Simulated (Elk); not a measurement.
Changing the Hamiltonian for MgSe

```
CELL_PARAMETERS angstrom
0.00000 2.96893 2.96893
2.96893 0.00000 2.96893
2.96893 2.96893 0.00000
ATOMIC_POSITIONS crystal
Mg 0.00000 0.00000 0.00000
Se 0.75000 0.75000 0.75000
```

Atoms are numbered in the order listed.

Structure from Materials Project entry mp-13031 (possibly hypothetical), not relaxed further.

Theory: Elk 11.2.3 with local patches, DFT, PBE, all-electron APW+lo, Dirac cores, scalar-relativistic bands.

Settings: a Γ-centred 7×7×7 k mesh, Fermi–Dirac smearing of 0.0136 eV, R·Kmax = 8 on the mean sphere radius, lmax = 10, no spin polarisation; local orbitals for empty d or f shells were added to the species files; no run of a second program bears this one out, and levels, gaps and moments can depend on Elk's basis and start.

Sphere radii are held at Mg 2.14, Se 2.33 bohr in all runs.

| run | gap on the k mesh (eV) | sphere charge Mg1 (e) | sphere charge Se2 (e) |
| --- | --- | --- | --- |
| base (PBE) | 2.67 | 10.428 | 32.424 |
| spin-orbit coupling on | ? | 10.428 | 32.424 |
| TB-mBJ exchange potential | ? | ? | 32.512 |

Q: What belongs in the row "spin-orbit coupling on", column "gap on the k mesh (eV)"?

A: 2.54.

Q: What belongs in the row "TB-mBJ exchange potential", column "sphere charge Mg1 (e)"?

A: 10.373.

Q: Give the missing entry: row "TB-mBJ exchange potential", column "gap on the k mesh (eV)".

A: 4.11.

TB-mBJ is a potential without an energy functional, made for band gaps.

Run times: 3 timed runs behind this (inputs of 2 atoms) took 50 s to 1.9 min of wall time each, on one thread of Intel Xeon Platinum 8488C (Sapphire Rapids). Launch command: `OMP_NUM_THREADS=1 elk`. The hosts were shared with other jobs.
